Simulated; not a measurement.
**Contact densities behind ⁵⁷Fe isomer shifts**

Computed with an electronic-structure code, PBE, all electrons solved with PAW datasets made for each crystal (scalar-relativistic, Gaussian nuclei). The density averaged over the nucleus is about 101,000 e/Å³, so differences from AlFe (Pm-3m) are given. Where spin is on, moments are held parallel whatever the real order.

Unmarked cells are as deposited in a crystallographic database. A cell need not be the stable phase of its formula. Rows are drawn from cells with small computed forces and pressure, and only sets whose values lie well apart are shown.

| crystal | Å³/atom | spin | Δρ(0) (e/Å³) |
| --- | --- | --- | --- |
| AlFe (Pm-3m) | 12.3 | yes | 0.0 |
| FeS (P63/mmc) | 14.7 | yes | -11.2 |
| FeO (R-3m) | 10.0 | yes | -15.4 |
| FeNi₃ (Pm-3m) | 11.1 | yes | 6.3 |
| FeRh (Pm-3m) | 13.4 | yes | 5.1 |

(1) The isomer shift is α Δρ(0). For ⁵⁷Fe the nucleus is smaller in its excited state. Order the crystals from the most positive shift to the most negative.

## Answers

(1) α is negative, so the lowest density comes first: FeO (R-3m), FeS (P63/mmc), AlFe (Pm-3m), FeRh (Pm-3m), FeNi₃ (Pm-3m).

Cost: 5 timed runs behind this (inputs of 2 to 4 atoms) took 23 s to 2.2 min of wall time each (median 59 s), on one thread (processor not recorded). The program was a development build.
